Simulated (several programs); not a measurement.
# What each method gives for Sr3SnO (antiperovskite)

Measured values to be reproduced:
- volume: 27.15 Å³ an atom (from the lattice constants; cubic lattice constant of bulk single crystals; “Realization of Epitaxial Thin Films of the Topological Crystalline Insulator Sr3SnO”; literature value for bulk single crystals, cited by the authors; 2020; arxiv:1912.13431)

Antiperovskite Sr3SnO, relaxed with r2SCAN in the unnamed code, was computed with several methods. It is cubic, Pm-3m (No. 221); a = 5.147 Å in the conventional setting, 27.27 Å³ an atom. Sn has 12 Sr at 3.64 Å; O has 6 Sr at 2.57 Å; Sr has 2 O at 2.57 Å and 4 Sn at 3.64 Å. All values are calculated for a non-magnetic cell, which may be hypothetical.

Space group Pm-3m (No. 221). a = 5.147 Å, b = 5.147 Å, c = 5.147 Å, α = 90.00°, β = 90.00°, γ = 90.00°
```
atom  site  symmetry       x       y       z
  Sn    1a      m-3m  0.0000  0.0000  0.0000
   O    1b      m-3m  0.5000  0.5000  0.5000
  Sr    3c    4/mm.m  0.5000  0.5000  0.0000
```

Gaps and times are for a single point on this cell; volume and bulk modulus come from each method's own relaxation or energy curve at fixed shape. Times are rough, from shared hosts (AMD EPYC 7R43 64-Core Processor; Arm Neoverse V1), and each method has its own mesh and cell size. PM6 (MOPAC), PM7 (MOPAC) treat a cluster of cells at its zone centre, which samples few k points: where these miss a band edge, the gap comes out too large for that reason alone. Gaps from k meshes are read at a limited set of points (mesh, symmetry points, PBE's band edges), so each method's own least gap may be somewhat smaller. xTB and the PM methods were fitted mostly to molecules, and can miss a solid's gap by electronvolts. Minimal bases can be far off for gaps. Times of the plane-wave ladder aren't listed, since it ran on unlike processors and cards. d marks a direct gap, i an indirect one (no mark: not told apart), a dash a value that wasn't computed or didn't pass its checks.

| method | kind | gap (eV) | own volume (Å³/atom) | bulk modulus (GPa) | atoms computed | processor time |
| --- | --- | --- | --- | --- | --- | --- |
| PBEsol | semilocal | – | 26.40 | – | 5 | – |
| light PBE (260 eV and a coarse mesh) | light plane-wave | overlap 0.10 | – | – | 5 | 1.5 s |
| PM6 (MOPAC) | semi-empirical | 2.62 | – | – | cluster | – |
| LDA | semilocal | overlap 0.19 | 25.36 | – | 5 | – |
| PM7 (MOPAC) | semi-empirical | 2.86 | – | – | cluster | – |
| PBE | semilocal | overlap 0.14 | 27.68 | 44 | 5 | – |
| PBE/SZV (CP2K) | small basis | overlap 0.12 | – | – | 5 | – |
| r2SCAN | semilocal | 0.05 d | 27.27 | 48 | 5 | – |
| PBE/DZVP (CP2K) | small basis | overlap 0.22 | 28.05 | 44 | 5 | – |
| PBE+SOC | semilocal | 0.04 d | – | – | 5 | – |
| HSE06 | hybrid | 0.20 d | – | – | 5 | – |
| PBE0 | hybrid | 0.76 d | – | – | 5 | – |

Against HSE06 (0.20 eV) and with closed or daggered gaps left aside, the nearest gap at the points sampled is that of r2SCAN (-0.15 eV) and the farthest that of PM7 (MOPAC) (+2.66 eV). HSE06 is only a yardstick of convenience, and nearness to it can be luck.

Volumes against r2SCAN's: PBEsol -3.2 %, LDA -7.0 %, PBE +1.5 %, PBE/DZVP (CP2K) +2.9 %.

Runs without a result: GFN1-xTB (tblite) (single point), GFN2-xTB (tblite) (single point).

With PBE the bands overlap or touch, or nearly. Semilocal functionals can close a real gap, so this doesn't show a metal; small gaps of other methods may in turn close between the points read or with spin-orbit coupling, and the solid may be a semimetal.

Comparison with experiment:
- Volume, measured 27.15 Å³ an atom: PBEsol -2.8 %, LDA -6.6 %, PBE +2.0 %, r2SCAN +0.4 %, PBE/DZVP (CP2K) +3.3 %.
The calculations are for a static lattice; samples hold vibrations, temperature and, in optical gaps, excitons. A measured value is shown where most reports agree with it, and only for the quantities listed.

Only the rows marked +SOC include spin-orbit coupling.
